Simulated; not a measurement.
**ZrO2 with Nb replacing Zr: Gradients around a point defect**

Defect: Nb replacing Zr, cell charge +1, 24 atoms; a supercell of ZrO2 (fluorite type, Fm-3m) built from a structure deposited in the COD (the entry's cell lengths or inner coordinates differ somewhat from later room-temperature determinations), with all atoms left at the host's positions.

Space group Fm-3m (No. 225); a = 10.1400 Å.

```
site  Wyckoff  site symmetry       x       y       z
  Nb       4a           m-3m  0.0000  0.0000  0.0000
 Zr2      24d           m.mm  0.2500  0.2500  0.0000
 Zr8       4b           m-3m  0.5000  0.5000  0.5000
  O9      32f            .3m  0.1250  0.1250  0.1250
 O12      32f            .3m  0.6250  0.3750  0.3750
```

One atom of each set is listed; the run and its k-mesh use a cell of 24 atoms with edges of 7.17, 7.17, 7.17 Å.

Computed with an electronic-structure code: DFT, PBE, plane waves and PAW, scalar-relativistic, 420 eV cutoff, Γ-centred 3×3×3 k-points, Fermi–Dirac smearing 0.01 eV, cell charge +1.

V_zz is the principal component of the electric field gradient with the largest magnitude, η = (V_xx − V_yy)/V_zz and C_Q = eQV_zz/h.

Moments used: Q(93Nb) = -320.0 mb; Q(17O) = -25.58 mb; Q(91Zr) = -176.0 mb.

(1) What gradients do the nuclei at and around the defect feel?

## Answers

(1) The run is not spin-polarised.

```csv
site,atoms alike,distance (Å),V_zz (10²¹ V/m²),η,C_Q (MHz)
Nb,1,0.00,0.00,–,0
O9,8,2.20,2.58,0.00,-1.59
Zr2,6,3.59,-1.39,0.96,5.90
O12,8,4.20,0.25,0.00,-0.154
Zr8,1,5.07,0.00,–,0
```

In the pure host every site is cubic and has no gradient, so all of these come from the defect and its images.

The impurity has 8 O at 2.20 Å.

The defect repeats with the cell of 24 atoms, so it feels its images. Zr2, O12 and Zr8 lie about as near to a second image as to the first, so V_zz and η there (zeros too) aren't those beside a lone defect. This high-symmetry form of ZrO2 is unstable when cold, to shifts of the oxygen columns, towards the tetragonal form. The symmetry of the cell holds that distortion back, wholly or in part, and it would change the field gradients, the more the larger the distortion. A uniform background compensates the cell's charge. Without spin–orbit coupling (the program notes it for Nb and Zr) the gradients can shift by some per cent, and by up to a factor of two, as the program warns. The cell keeps the host's lattice, and with the defect in it the PBE pressure is 6 GPa (in a charged cell this depends on the convention for the mean potential). The neighbours have not yet relaxed around the defect (largest force 1.4 eV/Å), and relaxing can change the values around it severalfold. Where η is near 1 the sign of V_zz means little.

Run time: a run of the calculation behind this (24 atoms in its input) needed 23 s of wall time on one thread of Arm Neoverse V1. The command was `dft run input.yaml --threads 1 --pin off --max-ram 2560MiB --backend cpu --events-out ev --progress --plain --runs-dir out`. The machine was shared, and the program was a development build.
